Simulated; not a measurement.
Two inputs for Ti5Si3

This input was run with an electronic-structure code:

```yaml
crystal:
  lattice:
    - [7.4470755813, 0.0, 0.0]
    - [-3.7235377906, 6.4493566373, 0.0]
    - [0.0, 0.0, 5.11502135]
  atoms:
    - { symbol: Ti, position: [0.3333333333, 0.6666666667, 0.0] }
    - { symbol: Ti, position: [0.6666666667, 0.3333333333, 0.5] }
    - { symbol: Ti, position: [0.6666666667, 0.3333333333, 0.0] }
    - { symbol: Ti, position: [0.3333333333, 0.6666666667, 0.5] }
    - { symbol: Ti, position: [0.25032516, 0.0, 0.25] }
    - { symbol: Ti, position: [0.25032516, 0.25032516, 0.75] }
    - { symbol: Ti, position: [0.0, 0.74967484, 0.75] }
    - { symbol: Ti, position: [0.0, 0.25032516, 0.25] }
    - { symbol: Ti, position: [0.74967484, 0.74967484, 0.25] }
    - { symbol: Ti, position: [0.74967484, 0.0, 0.75] }
    - { symbol: Si, position: [0.60784028, 0.0, 0.25] }
    - { symbol: Si, position: [0.60784028, 0.60784028, 0.75] }
    - { symbol: Si, position: [0.0, 0.39215972, 0.75] }
    - { symbol: Si, position: [0.0, 0.60784028, 0.25] }
    - { symbol: Si, position: [0.39215972, 0.39215972, 0.25] }
    - { symbol: Si, position: [0.39215972, 0.0, 0.75] }
kpoints:
  mp_grid: { grid: [5, 5, 7] }
scf:
  occupations: { method: gaussian, width: 0.3 }
hamiltonian:
  xc: rpbe
  pseudopotentials: { kind: paw, frozen_core: stored }
output:
  forces: true
  stress: true
  populations: true
  efg: { quadrupole_moments_barn: { Ti: 0.247 } }
```

It converged. Of its output the block on the nuclei alone is shown, without the SCF iterations, energies, forces and stress (one atom of each set):

```
--- PAW observables at the nuclei: V_zz in 10²¹ V/m², potentials from the cell's mean, atoms counted from 1 ---
  atom   1  Ti V_zz =    -1.048376   η = 0.0000   by run symmetry: allowed   C_q = -6.2614 MHz
            electrostatic potential = -2531.869006 V   contact ρ = none
  atom   5  Ti V_zz =    -3.310699   η = 0.3146   by run symmetry: allowed   C_q = -19.7729 MHz
            electrostatic potential = -2531.119352 V   contact ρ = none
  atom  11  Si V_zz =    +3.060147   η = 0.6510   by run symmetry: allowed
            electrostatic potential = -1365.271615 V   contact ρ = none
```

(1) Can these gradients be trusted, and how do they compare with a run on standard settings?

Results:

(1) Not as converged values. Against the standard input the change is `scf.occupations.method`: fermi_dirac → gaussian; `scf.occupations.width`: 0.05 → 0.3; `hamiltonian.xc`: pbe → rpbe. A site carries the number of its first atom; V_zz in 10²¹ V/m².

| site | atom | V_zz standard | η standard | V_zz here | η here |
| --- | --- | --- | --- | --- | --- |
| Ti1 | 1 | -1.10 | 0.00 | -1.05 | 0.00 |
| Ti5 | 5 | -3.50 | 0.32 | -3.31 | 0.31 |
| Si | 11 | 3.10 | 0.67 | 3.06 | 0.65 |

The largest change of V_zz is on Ti5, from -3.50 to -3.31. In per cent, |V_zz| changes by -5 on Ti, -1 on Si (all sites that start above 2). Its pressure is 5 GPa, against 1 GPa in the reference run. SCF iterations: 7 and 7. In the changed run the smearing of 0.30 eV is wide against a gap of 0.0 eV, so its values aren't converged ones.

On the reference run: With no gap above 0.1 eV, as in a metal, the gradients converge slowly in k; expect changes of a tenth or more on a denser mesh.

Time and hardware: of two timed runs behind this (inputs of 16 atoms), the shorter took 47 s of wall time and the longer 54 s, on one thread of Intel Xeon Platinum 8259CL (Skylake/Cascade Lake). Launch command: `dft run input.yaml --threads 1 --pin off --max-ram 3072MiB --backend cpu --events-out ev --progress --plain --runs-dir out`. The hosts were shared, and the program was a development build.
